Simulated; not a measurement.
# HfSi: opening a crack plane

HfSi, Pnma, a = 6.822 Å, b = 3.760 Å, c = 5.202 Å. The structure is a COD entry; whether it is the stable form wasn't checked. The program: PBEsol, PAW, 420 eV, Γ-centred 10×8×3 mesh on 16 atoms, Gaussian smearing 0.15 eV; no spin polarisation. One cut on (100) per cell of 16 atoms is opened rigidly by x, between planes of Hf and Hf that stand 1.02 Å apart; y is the energy per area (19.557 Å², 1 eV/Å² = 16.02 J/m²).

| x (Å) | y (J/m²) |
| --- | --- |
| 0.00 | 0.000 |
| 0.25 | 0.315 |
| 0.50 | ? |
| 0.75 | 1.791 |
| 1.00 | 2.560 |
| 1.50 | 3.787 |
| 2.00 | 4.532 |
| 3.00 | 5.289 |
| 4.50 | 5.789 |
| 6.00 | 5.945 |

Fit the universal binding curve y = W[1 − (1 + x/l) e^(−x/l)] to the other rows, give the peak stress, and predict the missing value.

Least squares gives W = 5.83 J/m² and l = 0.685 Å. The stress dy/dx peaks at x = l with W/(e l) = 31.3 GPa, for rigid faces. The last row already stands above W and still climbs, so W understates the work of separation. At x = 0.50: x/l = 0.730, y = 0.969 J/m². The run gave 0.998 J/m², so the fit is 0.029 J/m² too low, within the rms miss on the fitted rows (0.079 J/m²).

Spin–orbit coupling is left out, which can shift energies with elements as heavy as these.

Cost: 12 runs of about 18 core-minutes in all, on AMD EPYC 9R45 (Zen 5) (shared hosts).

Opening this plane costs most of its energy within the first 2 to 3 Å, as expected when short-range metallic and covalent overlap is lost. Because the facing Hf planes are only 1.02 Å apart, neighbours across the cut must be offset sideways. Their distances therefore grow more slowly than the opening at first, which probably broadens the rise. The cut should sever Hf–Hf and some Hf–Si contacts while sparing the Si zigzag chains typical of this structure type.

The misfit is systematic: the computed energies lie above the fitted curve up to 1.50 Å, below it at 2.00 and 3.00 Å, and above it again at the two widest openings. A single decay length thus cannot describe both the bond-breaking region and the slow tail, where diffuse Hf s and d states may still overlap. The good prediction at 0.50 Å supports interpolation at small openings, not extrapolation to separated surfaces. With only one plane cut, nothing shows that (100) is the preferred cleavage plane.
